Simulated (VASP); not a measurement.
# ZrSiO4 (Zircon) (I4_1/amd) in VASP: a series of runs, part 2 of 2

VASP 6.6.1. Earlier steps stand in the parts before.

### Step 3. Dielectric tensor, PBEsol

Contents of INCAR:

```
PREC = Accurate ; ENCUT = 600
EDIFF = 1E-8 ; ISMEAR = 0
SIGMA = 0.03 ; LREAL = F
LASPH = T ; NELM = 80
ALGO = Normal ; ISIF = 2
LWAVE = F ; LCHARG = F
GGA = PS ; LEPSILON = T
KPAR = 4
```

Contents of KPOINTS:

```
regular mesh
0
Monkhorst-Pack
  8 8 8
```

Contents of POSCAR:

```
ZrSiO4                                  
1.0
   -3.3076794815      3.3076794815      2.9923552712
    3.3076794815     -3.3076794815      2.9923552712
    3.3076794815      3.3076794815     -2.9923552712
  Zr              Si              O             
     2     2     8
Direct
     0.7500000000000000    0.2500000000000000    0.5000000000000000
     0.0000000000000000    0.0000000000000000    0.0000000000000000
     0.2500000000000000    0.7500000000000000    0.5000000000000000
     0.5000000000000000    0.5000000000000000    0.0000000000000000
     0.1343730059275370    0.3189609233998254    0.8154120825277115
     0.0689609233998254    0.7535488408721067    0.6845879174722885
     0.5035488408721067    0.3189609233998254    0.1845879174722884
     0.0689609233998254    0.3843730059275369    0.3154120825277116
     0.6156269940724630    0.9310390766001747    0.6845879174722885
     0.6810390766001747    0.8656269940724630    0.1845879174722884
     0.2464511591278933    0.9310390766001747    0.3154120825277116
     0.6810390766001747    0.4964511591278933    0.8154120825277115
```

Potentials or basis: VASP PAW PBE potentials, release 64 (Zr_sv, Si, O).

Run with:

```console
> cat potpaw_PBE.64/Zr_sv/POTCAR potpaw_PBE.64/Si/POTCAR potpaw_PBE.64/O/POTCAR > POTCAR
> mpirun -np 4 vasp_std > vasp.out
```

OUTCAR:

```text
PREC = Accurate
   ENCUT = 600
   EDIFF = 1E-8
   ISMEAR = 0
   LREAL = F
   LASPH = T
   NELM = 80
   ISIF = 2
   GGA = PS
   LEPSILON = T

 ion  position               nearest neighbor table
   1  0.750  0.250  0.500-   5 2.13  10 2.13   7 2.13  12 2.13   6 2.27  11 2.27   9 2.27   8 2.27
                             3 2.99   3 2.99   2 3.63   2 3.63   2 3.63   2 3.63
   2  0.000  0.000  0.000-   8 2.13   9 2.13   6 2.13  11 2.13   7 2.27  12 2.27   5 2.27  10 2.27
                             4 2.99   4 2.99   1 3.63   1 3.63   1 3.63   1 3.63
   3  0.250  0.750  0.500-   6 1.63  11 1.63   9 1.63   8 1.63   1 2.99   1 2.99
   4  0.500  0.500  0.000-   7 1.63  12 1.63  10 1.63   5 1.63   2 2.99   2 2.99
   5  0.134  0.319  0.815-   4 1.63   1 2.13   2 2.27
   6  0.069  0.754  0.685-   3 1.63   2 2.13   1 2.27
   7  0.504  0.319  0.185-   4 1.63   1 2.13   2 2.27
   8  0.069  0.384  0.315-   3 1.63   2 2.13   1 2.27
   9  0.616  0.931  0.685-   3 1.63   2 2.13   1 2.27
  10  0.681  0.866  0.185-   4 1.63   1 2.13   2 2.27
  11  0.246  0.931  0.315-   3 1.63   2 2.13   1 2.27
  12  0.681  0.496  0.815-   4 1.63   1 2.13   2 2.27

  LATTYP: Found a body centered tetragonal cell.
 ALAT       =     6.6153589630
 C/A-ratio  =     0.9046690551

  Lattice vectors:

 A1 = (  -3.3076794815,   3.3076794815,   2.9923552712)
 A2 = (   3.3076794815,  -3.3076794815,   2.9923552712)
 A3 = (   3.3076794815,   3.3076794815,  -2.9923552712)

Analysis of symmetry for initial positions (statically):
=====================================================================
 Subroutine PRICEL returns:
 Original cell was already a primitive cell.

 Routine SETGRP: Setting up the symmetry group for a
 body centered tetragonal supercell.

 Subroutine GETGRP returns: Found 16 space group operations
 (whereof  8 operations were pure point group operations)
 out of a pool of 16 trial point group operations.

The static configuration has the point symmetry D_2d.
 The point group associated with its full space group is D_4h.

Analysis of symmetry for dynamics (positions and initial velocities):
=====================================================================
 Subroutine PRICEL returns:
 Original cell was already a primitive cell.

 Routine SETGRP: Setting up the symmetry group for a
 body centered tetragonal supercell.

 Subroutine GETGRP returns: Found 16 space group operations
 (whereof  8 operations were pure point group operations)
 out of a pool of 16 trial point group operations.

The dynamic configuration has the point symmetry D_2d.
 The point group associated with its full space group is D_4h.

 Subroutine INISYM returns: Found 16 space group operations
 (whereof  8 operations are pure point group operations),
 and found     1 'primitive' translations

----------------------------------------------------------------------------------------

                                     Primitive cell

  volume of cell :     130.9544

  direct lattice vectors                    reciprocal lattice vectors
    -3.307679482  3.307679482  2.992355271     0.000000000  0.151163377  0.167092459
     3.307679482 -3.307679482  2.992355271     0.151163377  0.000000000  0.167092459
     3.307679482  3.307679482 -2.992355271     0.151163377  0.151163377  0.000000000

  length of vectors
[... 1400 lines left out ...]
      0.00000      0.00000      2.99236        -0.000000     -0.000000     -0.000000
      3.30768      2.08656     -1.08347         0.000000     -0.000353     -0.000143
      4.52879      0.00000      0.41271         0.000353     -0.000000     -0.000143
      0.00000      1.22112      1.90889        -0.000000      0.000353     -0.000143
      2.08656      0.00000      0.41271        -0.000353     -0.000000     -0.000143
      3.30768      1.22112      2.57964        -0.000000      0.000353      0.000143
      1.22112     -0.00000      4.07582         0.000353     -0.000000      0.000143
      3.30768     -1.22112      2.57964         0.000000     -0.000353      0.000143
      2.08656      3.30768      1.08347        -0.000353      0.000000      0.000143
 -----------------------------------------------------------------------------------
    total drift:                                0.000000      0.000000      0.000000

  FREE ENERGIE OF THE ION-ELECTRON SYSTEM (eV)
  ---------------------------------------------------
  free  energy   TOTEN  =      -109.9387690655 eV

  energy  without entropy=     -109.9387690655  energy(sigma->0) =     -109.93876907

 HEAD OF MICROSCOPIC STATIC DIELECTRIC TENSOR (INDEPENDENT PARTICLE, excluding Hartree and local field effects)
 ------------------------------------------------------
           4.221686     0.000000     0.000000
           0.000000     4.221686     0.000000
           0.000000    -0.000000     4.515683
 ------------------------------------------------------

 Free energy of the ion-electron system (eV)
  ---------------------------------------------------
  ---------------------------------------------------
  free energy    TOTEN  =        -1.19961217 eV

  energy without entropy =       -1.19961217

------------------------ aborting loop because EDIFF is reached ----------------------------------------

--------------------------------------- Ionic step        2  -------------------------------------------

------------------------ aborting loop because EDIFF is reached ----------------------------------------

--------------------------------------- Ionic step        3  -------------------------------------------

 Free energy of the ion-electron system (eV)
  ---------------------------------------------------
  ---------------------------------------------------
  free energy    TOTEN  =        -1.28933557 eV

  energy without entropy =       -1.28933557

------------------------ aborting loop because EDIFF is reached ----------------------------------------

 PIEZOELECTRIC TENSOR FIELD DIRECTION 3  (e Angst)
 -----------------------------------------------------------------------------
     0.00082  0.00000  0.00000           (  0.00001  0.00000  0.00000)
     0.00000  0.00082  0.00000           (  0.00000  0.00001  0.00000)
     0.00000  0.00000 -0.00433           (  0.00000  0.00000 -0.00001)

 PIEZOELECTRIC TENSOR FIELD DIRECTION 3  (C/m^2)
 -----------------------------------------------------------------------------
     0.00010  0.00000  0.00000
     0.00000  0.00010  0.00000
     0.00000  0.00000 -0.00053

 MACROSCOPIC STATIC DIELECTRIC TENSOR (including local field effects in DFT)
 ------------------------------------------------------
           4.109840     0.000000     0.000000
           0.000000     4.109840     0.000000
           0.000000     0.000000     4.332519
 ------------------------------------------------------

 PIEZOELECTRIC TENSOR (including local field effects)  for field in x, y, z        (e  Angst)
          XX          YY          ZZ          XY          YZ          ZX
  --------------------------------------------------------------------------------
  x     0.00000     0.00000     0.00000     0.00000     0.00000     0.00000
  y     0.00000     0.00000    -0.00000     0.00000     0.00000     0.00000
  z     0.00000     0.00000     0.00000     0.00000     0.00000     0.00000

 PIEZOELECTRIC TENSOR (including local field effects)  for field in x, y, z        (C/m^2)
          XX          YY          ZZ          XY          YZ          ZX
  --------------------------------------------------------------------------------
  x     0.00000     0.00000     0.00000     0.00000     0.00000     0.00000
  y     0.00000     0.00000    -0.00000     0.00000     0.00000     0.00000
  z     0.00000     0.00000     0.00000     0.00000     0.00000     0.00000

 BORN EFFECTIVE CHARGES (including local field effects) (in |e|, cummulative output)
 ---------------------------------------------------------------------------------
 ion    1
    1     5.42952     0.00000     0.00000
    2    -0.00000     5.42952     0.00000
    3     0.00000     0.00000     4.61739
 ion    2
    1     5.42952     0.00000     0.00000
    2    -0.00000     5.42952     0.00000
    3     0.00000     0.00000     4.61739
 ion    3
    1     3.20346     0.00000    -0.00000
    2    -0.00000     3.20346     0.00000
    3     0.00000     0.00000     4.39343
 ion    4
    1     3.20346     0.00000    -0.00000
    2    -0.00000     3.20346     0.00000
    3     0.00000     0.00000     4.39343
 ion    5
[... 16 lines left out ...]
    1    -1.13920     0.00000    -0.00000
    2     0.00000    -3.17729    -0.34049
    3     0.00000    -0.16035    -2.25271
 ion   10
    1    -3.17729    -0.00000    -0.34049
    2     0.00000    -1.13920     0.00000
    3    -0.16035    -0.00000    -2.25271
 ion   11
    1    -1.13920     0.00000    -0.00000
    2     0.00000    -3.17729     0.34049
    3     0.00000     0.16035    -2.25271
 ion   12
    1    -3.17729     0.00000     0.34049
    2     0.00000    -1.13920     0.00000
    3     0.16035    -0.00000    -2.25271
```

It took 24 min on 4 MPI ranks of Intel Xeon 6975P-C (Granite Rapids), shared host; peak memory 1.7 GiB.

Results:

```
Electronic dielectric tensor (diagonal) : 4.11, 4.11, 4.33
Born charges (mean of the diagonal)     : Zr +5.16; Si +3.60; O -2.19 e
```

Electronic dielectric tensor:
```
4.11 0.00 0.00
0.00 4.11 0.00
0.00 0.00 4.33
```

Born effective charge tensors (e):
atom 1, Zr
```
5.43 0.00 0.00
0.00 5.43 0.00
0.00 0.00 4.62
```
atom 2, Zr
```
5.43 0.00 0.00
0.00 5.43 0.00
0.00 0.00 4.62
```
atom 3, Si
```
3.20 0.00 0.00
0.00 3.20 0.00
0.00 0.00 4.39
```
atom 4, Si
```
3.20 0.00 0.00
0.00 3.20 0.00
0.00 0.00 4.39
```
atom 5, O
```
-1.14  0.00  0.00
 0.00 -3.18 -0.34
 0.00 -0.16 -2.25
```
atom 6, O
```
-3.18  0.00  0.34
 0.00 -1.14  0.00
 0.16  0.00 -2.25
```
atom 7, O
```
-1.14  0.00  0.00
 0.00 -3.18  0.34
 0.00  0.16 -2.25
```
atom 8, O
```
-3.18  0.00 -0.34
 0.00 -1.14  0.00
-0.16  0.00 -2.25
```
atom 9, O
```
-1.14  0.00  0.00
 0.00 -3.18 -0.34
 0.00 -0.16 -2.25
```
atom 10, O
```
-3.18  0.00 -0.34
 0.00 -1.14  0.00
-0.16  0.00 -2.25
```
atom 11, O
```
-1.14  0.00  0.00
 0.00 -3.18  0.34
 0.00  0.16 -2.25
```
atom 12, O
```
-3.18  0.00  0.34
 0.00 -1.14  0.00
 0.16  0.00 -2.25
```
